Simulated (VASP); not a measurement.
The system is In2Au.

```
In Au
1.0
     0.00000    3.28799    3.28799
     3.28799    0.00000    3.28799
     3.28799    3.28799    0.00000
In Au
2 1
Direct
  0.75000 0.75000 0.75000
  0.25000 0.25000 0.25000
  0.00000 0.00000 0.00000
```

The cell is a database's computed one.

* Program: VASP 6.6.1
* Task: relaxation of cell and atoms
* Functional: PBE
* Potentials or basis: VASP PAW PBE potentials, release 64 (In_d, Au)
* Cutoff: 600 eV
* k mesh: 12 × 12 × 12
* Occupations: gaussian, width 0.1 eV
* Spin: no spin polarisation

At the start: pressure 3.2 GPa; volume 23.70 Å³/atom.

Question: How do energy, volume and symmetry change on relaxing?

Answer: Over 3 steps the energy falls by 12.7 meV/atom and the volume is 25.01 Å³/atom (+5.5 %); space group Fm-3m (No. 225, to 0.05 Å).

Step by step:
| step | energy change (eV) | largest force (eV/Å) | pressure (GPa) | volume (Å³) |
| --- | --- | --- | --- | --- |
| 1 | 0.0000 | 0.0000 | 3.24 | 71.09 |
| 2 | -0.0353 | 0.0000 | -0.76 | 76.14 |
| 3 | -0.0380 | 0.0000 | 0.01 | 75.02 |

Final structure:
```xyz
3
Lattice="0.0000 3.3475 3.3475 3.3475 0.0000 3.3475 3.3475 3.3475 0.0000" Properties=species:S:1:pos:R:3 pbc="T T T"
In    5.0212    5.0212    5.0212
In    1.6737    1.6737    1.6737
Au    0.0000    0.0000    0.0000
```

The PBE cell relaxation behind this (3 atoms in its input) took 5.3 min of wall time on one MPI rank of Intel Xeon Platinum 8488C (Sapphire Rapids). Command: `mpirun -np 1 vasp_std > vasp.out`. The host was shared with other jobs.
